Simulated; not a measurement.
Space group R3m:H (No. 160). a = 4.009 Å, b = 4.009 Å, c = 19.633 Å, α = 90.00°, β = 90.00°, γ = 120.00°
| atom | site | symmetry | x | y | z |
| --- | --- | --- | --- | --- | --- |
| Al | 3a | 3m | 0.0000 | 0.0000 | 0.0002 |
| Ga | 3a | 3m | 0.3333 | 0.6667 | 0.1665 |
| As | 3a | 3m | 0.6667 | 0.3333 | 0.2083 |
| As | 3a | 3m | 0.3333 | 0.6667 | 0.0416 |

Equation of state of this AlGaAs2 structure (not necessarily the ground state), with shape and atoms relaxed at each volume where symmetry leaves them free. These are results of DFT PBEsol, scalar-relativistic, plane waves, PAW, not measurements.

Plane waves to 420 eV, a k mesh through Γ of 12×12×12 on the computed 4-atom cell and Gaussian smearing (0.02 eV); no spin polarisation.

```json
{"V (Å³/atom)": "21.401", "E − E(largest V) (meV/atom)": "3.70", "P (GPa)": "5.00", "gap on mesh (eV)": "1.17"}
{"V (Å³/atom)": "22.084", "E − E(largest V) (meV/atom)": "-11.67", "P (GPa)": "2.29", "gap on mesh (eV)": "0.99"}
{"V (Å³/atom)": "22.767", "E − E(largest V) (meV/atom)": "-16.37", "P (GPa)": "-0.02", "gap on mesh (eV)": "0.82"}
{"V (Å³/atom)": "23.450", "E − E(largest V) (meV/atom)": "-12.02", "P (GPa)": "-1.97", "gap on mesh (eV)": "0.64"}
{"V (Å³/atom)": "24.133", "E − E(largest V) (meV/atom)": "0.00", "P (GPa)": "-3.62", "gap on mesh (eV)": "0.47"}
```

Task: Fit a third-order Birch–Murnaghan equation to E(V).

Result: V0 = 22.76 Å³/atom, B0 = 71 GPa, B0' = 4.5.

Wall time of the runs with 4 atoms in the input, where recorded: PBEsol fixed-volume relaxation (7 runs), 50 s to 1.7 min each on one thread of Intel Xeon Platinum 8488C (Sapphire Rapids); PBEsol cell relaxation, 93 s on 2 threads of Intel Xeon at 2.7 GHz. This isn't a like-for-like benchmark. The hosts were shared, so the times are rough. The program was a development build.
